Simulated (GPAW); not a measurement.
# SnS2 (Berndtite-2T) (P-3m1) in GPAW: settings compared

The runs below take SnS2 (Berndtite-2T) through single point, relaxation of cell and atoms, with LDA, PBE+D3, RPBE+D4.

All numbers are computed with GPAW 26.7.0; they aren't measurements. Logs are shortened: lines on timing, memory, paths and dates and some standing lists are left out, and cuts for length are marked. The log counts tension as positive stress, the text compression.

### 1 The structure

It takes space group P-3m1 (No. 164, trigonal). Conventional cell: a = 3.639 Å, b = 3.639 Å, c = 5.868 Å, α = 90.00°, β = 90.00°, γ = 120.00°. Around Sn (site symmetry -3m) lie 6 S at 2.56 Å. Around S (site symmetry 3m) lie 3 Sn at 2.56 Å.

### 2 Single point, LDA

File run.py:

```python
from ase import Atoms
from ase.dft.bandgap import bandgap
from ase.io import write
from ase.units import GPa
from gpaw import GPAW, PW

atoms = Atoms(['Sn', 'S', 'S'],
              cell=[[3.639, 0.0, 0.0],
                    [-1.8195, 3.1514664444, 0.0],
                    [0.0, 0.0, 5.868]],
              scaled_positions=[[0.0, 0.0, 0.0],
                                [0.6666666667, 0.3333333333, 0.75],
                                [0.3333333333, 0.6666666667, 0.25]],
              pbc=True)

calc = GPAW(mode=PW(450),
            xc='LDA',
            kpts={'size': (7, 7, 4), 'gamma': True},
            occupations={'name': 'fermi-dirac', 'width': 0.05},
            nbands=24,
            maxiter=120,
            txt='gpaw.txt')
atoms.calc = calc
energy = atoms.get_potential_energy()
forces = atoms.get_forces()
stress = atoms.get_stress()
calc.write('gs.gpw')
write('result.traj', atoms)
print(f'Energy: {energy:.6f} eV')
print('Forces (eV/A):')
print(forces.round(4))
print('Stress (GPa):', (stress / GPa).round(3))
print('Fermi level:', round(calc.get_fermi_level(), 4), 'eV')
print(f'Gap: {bandgap(calc)[0]:.4f} eV, direct: {bandgap(calc, direct=True)[0]:.4f} eV')
```

Potentials or basis: the program's PAW data sets (release 1.2.1) made for this functional, pw.

On the command line:

```bash
OMP_NUM_THREADS=1 python run.py
```

gpaw.txt:

```text
__  _  _
 | _ |_)|_||  |
 |__||  | ||/\| - 26.7.0

Input parameters:
  mode=PW(ecut=450.00000000000006),
  kpts=MonkhorstPack(size=(7, 7, 4), gamma=True),
  maxiter=120,
  nbands=24,
  occupations=Occupations(name='fermi-dirac', width=0.05),
  xc=XC(name='LDA')

Diagonalizing LCAO Hamiltonian
Converting LCAO to pw mode

            S

         S

       Sn

Atoms  # Å, Bohr magnetons
|   | symbol |         x |        y |        z |    initial magnetic moments |
|---|--------|-----------|----------|----------|-----------------------------|
| 0 |     Sn |  0.000000 | 0.000000 | 0.000000 | ( 0.0000,  0.0000,  0.0000) |
| 1 |      S |  1.819500 | 1.050489 | 4.401000 | ( 0.0000,  0.0000,  0.0000) |
| 2 |      S | -0.000000 | 2.100978 | 1.467000 | ( 0.0000,  0.0000,  0.0000) |

Unit cell  # Å
| periodic |         x |        y |        z |  lengths |     angles |
|----------|-----------|----------|----------|----------|------------|
|      yes |  3.639000 | 0.000000 | 0.000000 | 3.639000 |  90.000000 |
|      yes | -1.819500 | 3.151466 | 0.000000 | 3.639000 |  90.000000 |
|      yes |  0.000000 | 0.000000 | 5.868000 | 5.868000 | 120.000000 |

Number of symmetries: 12
Symmetry operations  # r_c * U_cc + t_c -> r_c
|    | kind |            matrix            |
|----|------|------------------------------|
|  0 |  σ   |  1, 1, 0,  0,-1, 0,  0, 0, 1 |
|  1 |  S6  |  1, 1, 0, -1, 0, 0,  0, 0,-1 |
|  2 |  E   |  1, 0, 0,  0, 1, 0,  0, 0, 1 |
|  3 |  C2  |  1, 0, 0, -1,-1, 0,  0, 0,-1 |
|  4 |  C2  |  0, 1, 0,  1, 0, 0,  0, 0,-1 |
|  5 |  C3  |  0, 1, 0, -1,-1, 0,  0, 0, 1 |
|  6 |  S6  |  0,-1, 0,  1, 1, 0,  0, 0,-1 |
|  7 |  σ   |  0,-1, 0, -1, 0, 0,  0, 0, 1 |
|  8 |  σ   | -1, 0, 0,  1, 1, 0,  0, 0, 1 |
|  9 |  i   | -1, 0, 0,  0,-1, 0,  0, 0,-1 |
| 10 |  C3  | -1,-1, 0,  1, 0, 0,  0, 0, 1 |
| 11 |  C2  | -1,-1, 0,  0, 1, 0,  0, 0,-1 |

BZ-sampling:
  Number of BZ points: 196
  Number of IBZ points: 28

  Monkhorst-Pack size: [7, 7, 4]
  Monkhorst-Pack shift: [0.0, 0.0, 0.125]

K-points  # in reciprocal-cell coordinates
|     |                                coordinates |     weight |
|-----|--------------------------------------------|------------|
|   0 | (  0.00000000,   0.00000000,   0.00000000) | 0.00510204 |
|   1 | (  0.00000000,   0.00000000,   0.25000000) | 0.01020408 |
|   2 | (  0.00000000,   0.00000000,   0.50000000) | 0.00510204 |
|   3 | (  0.14285714,   0.00000000,  -0.25000000) | 0.03061224 |
|   4 | (  0.14285714,   0.00000000,   0.00000000) | 0.03061224 |
|   5 | (  0.14285714,   0.00000000,   0.25000000) | 0.03061224 |
|   6 | (  0.14285714,   0.00000000,   0.50000000) | 0.03061224 |
|   7 | (  0.28571429,  -0.14285714,   0.00000000) | 0.03061224 |
|   8 | (  0.28571429,  -0.14285714,   0.25000000) | 0.06122449 |
|   9 | (  0.28571429,  -0.14285714,   0.50000000) | 0.03061224 |
| ... |                                            |            |
|  27 | (  0.42857143,   0.42857143,   0.50000000) | 0.03061224 |

Plane wave coefficients: 1472
Cutoff: 450.00000000000006 eV

Spin-components: 1 (collinear spins)
Bands:           24
Projectors:      16
Spin-degeneracy: 2
Datatype:        complex128

Parallelization:
  kpt:    1
  domain: 1
  band:   1

Density:
  Valence electrons: 26.0
  Components: 1
  Grid points: [18 18 30]
  Charge: 0.0  # |e|

Potential:
  Grid points: [18 18 30]

species:
  Sn:
    name:    Tin
    Z:       50.0
    valence: 14
    core:    36
    charge:  0.0  # [|e|]
    compensation charges:
      type: gauss
      rc: 0.38  # [Å]
      lmax: 2
    cutoffs:
      filter: 2.23  # [Å]
      core: 2.35  # [Å]
    projectors
    | kind |    occ | energy [eV] | rcut [Å] |
    |------|--------|-------------|----------|
    |   5s |  2.000 |     -10.799 |    1.201 |
    |   5p |  2.000 |      -3.869 |    1.270 |
    |   4d | 10.000 |     -25.910 |    1.185 |
    |    s |        |      16.413 |    1.201 |
    |    p |        |      23.342 |    1.270 |
    |    d |        |       1.302 |    1.185 |

    Using partial waves for Sn as LCAO basis

  S:
    name:    Sulfur
    Z:       16.0
    valence: 6
    core:    10
    charge:  0.0  # [|e|]
    compensation charges:
      type: gauss
      rc: 0.24  # [Å]
      lmax: 2
    cutoffs:
      filter: 1.77  # [Å]
      core: 1.66  # [Å]
    projectors
    | kind |    occ | energy [eV] | rcut [Å] |
    |------|--------|-------------|----------|
    |   3s |  2.000 |     -17.278 |    0.974 |
    |   3p |  4.000 |      -7.106 |    0.979 |
    |    s |        |       9.933 |    0.974 |
    |    p |        |      20.105 |    0.979 |
    |    d |        |       0.000 |    0.900 |

    Using partial waves for S as LCAO basis

Reference energy: -189514.754698  # eV

eigensolver:
  PPCG
  Converge bands: occupied
  niter=2

density mixing:
  MSR1-Mixer
  Pratt-step length: 0.05
  Maximum mixing coefficient: 0.75
  Old densities: 10
  SVD Regularization: 0.005
  Good broyden scale: 1.0
  Trust region scale: 1.0
  Backstep threshold: 4.0
  History deletion threshold: 6.0
  Fourier metric: weight=20.0, sigma=0.015

occupation numbers:
  Fermi-Dirac:
    width: 0.0500  # eV

poisson solver:
  ecut: 3600.0000000000005  # eV

xc functional:
  name: None

convergence criteria:
- Maximum [total energy] change in last 3 cyles: 0.0005 eV / valence electron
- Maximum integral of absolute [dens]ity change: 0.0001 electrons / valence electron
- Maximum integral of absolute [eigenst]ate change: 4e-08 eV^2 / valence electron
maximum number of iterations: 120

SCF iterations
|iter     | |      energy | eigst |  dens |
|---------|-|-------------|-------|-------|
|iter:   1| |  -15.700542 | +0.07 |       |
|iter:   2| |  -15.613716 | -1.84 | -1.17 |
|iter:   3| |  -15.285603 | -1.69 | -1.21 |
|iter:   4| |  -15.251431 | -2.52 | -1.66 |
|iter:   5| |  -15.249479 | -4.09 | -2.07 |
|iter:   6| |  -15.248816c| -4.20 | -2.39 |
|iter:   7| |  -15.248816c| -5.92 | -3.40 |
|iter:   8| |  -15.248817c| -7.08 | -3.95 |
|iter:   9| |  -15.248817c| -7.61c| -4.65c|

Converged in 9 steps
Energy contributions relative to reference atoms: (reference = -189514.754698)

Energy contributions:
  Kinetic:          19.502469
  Coulomb:         -17.742416
  Zero:              0.008535
  External:          0.000000
  Xc:              -17.017405
  Entropy:          -0.000000
  Spinorbit:         0.000000
  ----------------------------
  Free energy:     -15.248817
  Extrapolated:    -15.248817

dipole moment: (-6.096383, -10.559246, -19.661213)  # |e|*Ang

Fermi level: 5.209
Eigenvalues  # (at kpt = [0.000, 0.000, 0.000])
| band index |      eig [eV] | occ [0-2] |
|------------|---------------|-----------|
|          0 |       -16.310 |     2.000 |
|        ... |               |           |
|          5 |        -9.340 |     2.000 |
|          6 |        -7.197 |     2.000 |
|          7 |        -1.201 |     2.000 |
|          8 |         3.885 |     2.000 |
|          9 |         3.885 |     2.000 |
|         10 |         4.193 |     2.000 |
[... 8 lines left out ...]
|         19 |        13.974 |     0.000 |
|         20 |        14.881 |     0.000 |
|        ... |               |           |
|         23 |        15.936 |     0.000 |

Gap: 1.280 eV
Transition (v -> c):
  (s=0, k=0, n=12, [0.00, 0.00, 0.00]) -> (s=0, k=18, n=13, [0.43, 0.00, -0.25])
Direct/indirect transitions are different
Direct gap: 1.730 eV
Transition at: (s=0, k=0, n=12, [0.00, 0.00, 0.00])

Forces  # eV/Ang
|        x |        y |        z |
|----------|----------|----------|
| -0.00000 | -0.00000 |  0.00000 |  # Sn   0
| -0.00000 |  0.00000 |  0.03478 |  # S    1
|  0.00000 |  0.00000 | -0.03478 |  # S    2

Stress tensor  # eV/Ang^3
|        x |         y |         z |
|----------|-----------|-----------|
| 0.011397 |  0.000000 |  0.000000 |
| 0.000000 |  0.011397 | -0.000000 |
| 0.000000 | -0.000000 |  0.011625 |

# Writing to gs.gpw (mode='')
```

Run time: 15 s. Hardware: 1 thread of Arm Neoverse V2, shared host; peak memory 0.16 GiB.

Results:

* Free energy: -15.2488 eV
* Pressure: -1.8 GPa
* Largest force: 0.035 eV/Å
* Band gap on the k mesh: 1.28 eV, indirect (least direct gap 1.73 eV)

Forces in eV/Å, atoms in the order of the input:
```
Sn   0.000  0.000  0.000
S    0.000  0.000  0.035
S    0.000  0.000 -0.035
```

Caveat: the cutoff is short for stress and forces, so pressures can be off by a GPa or more; spin-orbit coupling is left out, which moves the levels of the heavy elements; an odd mesh through Γ misses points on the zone boundary, where band edges often lie.

### 3 Relaxation of cell and atoms, PBE+D3

File run.py:

```python
from ase.calculators.mixing import SumCalculator
from ase.filters import FrechetCellFilter
from ase.io import read, write
from ase.optimize import BFGS
from dftd3.ase import DFTD3
from gpaw import GPAW, PW

atoms = read('POSCAR')

calc = GPAW(mode=PW(600),
            xc='PBE',
            kpts={'size': (6, 6, 3), 'gamma': True},
            occupations={'name': 'fermi-dirac', 'width': 0.05},
            nbands=24,
            convergence={'density': 1e-05, 'energy': 1e-05},
            maxiter=150,
            txt='gpaw.txt')
atoms.calc = SumCalculator([calc, DFTD3(method='pbe', damping='d3zero')])
opt = BFGS(FrechetCellFilter(atoms), trajectory='relax.traj', logfile='-')
done = opt.run(fmax=0.05, steps=60)
calc.write('gs.gpw')
write('result.traj', atoms)
print('Converged:', done)
print('Cell:', atoms.cell.cellpar().round(4))
print('Volume:', round(atoms.get_volume(), 4))
print(atoms.get_scaled_positions().round(5))
```

File POSCAR:

```
SnS2
1.0
    3.6390000000      0.0000000000      0.0000000000
   -1.8195000000      3.1514664444      0.0000000000
    0.0000000000      0.0000000000      5.8680000000
Sn S
1 2
Direct
    0.0000000000      0.0000000000      0.0000000000
    0.6666666667      0.3333333333      0.7500000000
    0.3333333333      0.6666666667      0.2500000000
```

Potentials or basis: GPAW PAW data sets (gpaw-data 1.2.1), pw.

On the command line:

```bash
OMP_NUM_THREADS=1 python run.py
```

Wall time 72 s (1 thread of Intel Xeon Platinum 8488C (Sapphire Rapids), shared host); peak memory 0.23 GiB.

Results (log left out):

| Quantity | Value |
| --- | --- |
| Free energy | -13.9460 eV |
| Relaxed volume | 23.18 Å³/atom |
| Relaxed cell | a = 3.686 Å, b = 3.686 Å, c = 5.909 Å, α = 90.00°, β = 90.00°, γ = 120.00° |
| Space group after relaxing (to 0.05 Å) | P-3m1 (No. 164) |
| Energy gained by relaxing | 5.8 meV/atom |
| Ionic steps | 6 |
| Pressure after relaxing | -0.1 GPa |
| Largest force after relaxing | 0.037 eV/Å |
| Band gap on the k mesh | 1.35 eV, indirect (least direct gap 1.73 eV) |
| Dispersion energy per atom | -0.191 eV |

Forces in eV/Å, atoms in the order of the input:
```
Sn   0.000  0.000  0.000
S    0.000  0.000  0.037
S    0.000  0.000 -0.037
```

Stress tensor (GPa, compression positive):
```
-0.19  0.00  0.00
 0.00 -0.19  0.00
 0.00  0.00  0.13
```

Step by step:
```csv
step,energy change (eV),largest force (eV/Å),pressure (GPa),volume (Å³)
1,0.0000,0.2165,2.56,67.30
2,-0.0061,0.1307,1.97,67.64
3,-0.0146,0.0965,0.33,68.71
4,-0.0151,0.1024,0.21,68.85
5,-0.0169,0.0768,-0.12,69.41
6,-0.0174,0.0370,-0.08,69.54
```

Final structure:
```yaml
crystal:
  lattice:
    - [3.68612, 0.00000, 0.00000]
    - [-1.84306, 3.19227, 0.00000]
    - [0.00000, 0.00000, 5.90943]
  atoms:
    - { symbol: Sn, position: [0.00000, 0.00000, 0.00000] }
    - { symbol: S, position: [0.66667, 0.33333, 0.75035] }
    - { symbol: S, position: [0.33333, 0.66667, 0.24965] }
```

Levels at points of the mesh, in eV from the valence-band top:
```tsv
k point	band 9	band 10	band 11	band 12	band 13	band 14	band 15	band 16	band 17	band 18
(0.00, 0.00, 0.00)	-0.69	-0.69	-0.42	-0.42	0.00	1.73	3.54	5.30	5.30	8.90
(0.50, 0.50, 0.00)	-4.26	-2.66	-2.53	-1.00	-0.33	1.63	4.40	5.94	6.01	7.48
```

Caveat: the real-space grid changes only in steps as the cell moves; spin-orbit coupling is left out, which moves the levels of the heavy elements; an odd mesh through Γ misses points on the zone boundary, where band edges often lie.

[end of part 1 of 2]
